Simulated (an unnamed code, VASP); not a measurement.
LiHF2 in VASP and in the unnamed code

```
F Li H
1.0
     1.46698    0.84696    4.36669
    -1.46698    0.84696    4.36669
     0.00000   -1.69393    4.36669
F Li H
2 1 1
Direct
  0.58670 0.58670 0.58670
  0.41330 0.41330 0.41330
  0.00000 0.00000 0.00000
  0.50000 0.50000 0.50000
```

The cell comes from a database or a generator and needn't be the stable form of this composition.

Alike in both runs: task single point; functional PBEsol; k mesh 11 × 11 × 11; occupations gaussian, width 0.02 eV; no spin polarisation.

```csv
,VASP,unnamed code
version,VASP 6.6.1,unnamed code
potentials or method,"VASP PAW PBE potentials, release 64 (F, Li, H)",unnamed-code PAW
plane-wave cutoff (eV),500,420
valence electrons in the cell,16,18
```

```csv
,VASP,unnamed code,unnamed code less VASP
gap on the k mesh at the Fermi level (eV),8.27,8.30,+0.027
least direct gap on the mesh (eV),8.48,8.50,+0.025
pressure (GPa),1.9,2.1,+0.30
largest component of the traceless stress (GPa),0.99,0.33,-0.665
rms of the force components (eV/Å),0.053,0.030,-0.0232
```

Atom by atom the forces differ by 0.023 eV/Å (rms over components). The two sets of potentials don't hold the same shells in valence.

Caveats: the PAW data sets were made with another functional, which shifts forces and pressure a little (VASP); an odd mesh through Γ misses points on the zone boundary, where band edges often lie (VASP); odd divisions of the mesh miss points on the zone boundary, where band edges often lie, so the gap on the mesh can be too wide (unnamed code); the pressure holds a Pulay correction of +0.8 GPa for the finite cutoff (unnamed code); the PAW data sets come from PBE, with cores solved anew for the run's functional, which leaves a small shift of forces and pressure (unnamed code). As with any semilocal functional, this PBEsol gap is likely too small.

How long it took:

- unnamed code: 2.2 s of wall time on 2 threads of an Arm Neoverse V2, started by `dft run input.yaml --threads 2 --pin off --max-ram 5632MiB --backend cpu --events-out ev --progress --plain --runs-dir out`.

Each time is that of a single run on a shared host, so it is rough. A time includes anything else that the run computed. The unnamed code was a development build.
